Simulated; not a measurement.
The system is TlCl.

```xyz
2
Lattice="0.0000 3.2196 3.2196 3.2196 0.0000 3.2196 3.2196 3.2196 0.0000" Properties=species:S:1:pos:R:3 pbc="T T T"
Tl    0.0000    0.0000    0.0000
Cl    3.2196    3.2196    3.2196
```

The cell comes from a database or a generator and needn't be the stable form of this composition.

Base run:

* Program: an electronic-structure code
* Functional: LDA
* Potentials or basis: built-in PAW
* Cutoff: 420 eV (not typed: the program's choice for these potentials)
* k mesh: 7 × 7 × 7
* Occupations: fermi-dirac, width 0.05 eV
* Spin: no spin polarisation

Its results: pressure -2.5 GPa.

**Question.** After a change of settings the same cell gave: pressure 2.3 GPa. Which change was it?
A. functional from LDA to PBEsol
B. functional from LDA to r2SCAN; cutoff from 420 eV (not typed: the program's choice for these potentials) to 500 eV (not typed: the program's choice for these potentials)
C. functional from LDA to BLYP
D. functional from LDA to PBE

**Answer.** C.

BLYP binds less tightly than LDA, so the same cell stands under more pressure.

Caveats: the PAW data sets come from PBE, with cores solved anew for the run's functional, which leaves a small shift of forces and pressure.

Timing: 7 timed runs behind this (inputs of 2 atoms) took 2.5 to 6.3 s of wall time each (median 3.2 s), on 2 threads of Arm Neoverse V1. Among them: PBE band structure, 2.5 s; r2SCAN band structure, 6.3 s. The times give a sense of scale, and aren't a controlled comparison. The hosts were shared with other jobs. The program was a development build.
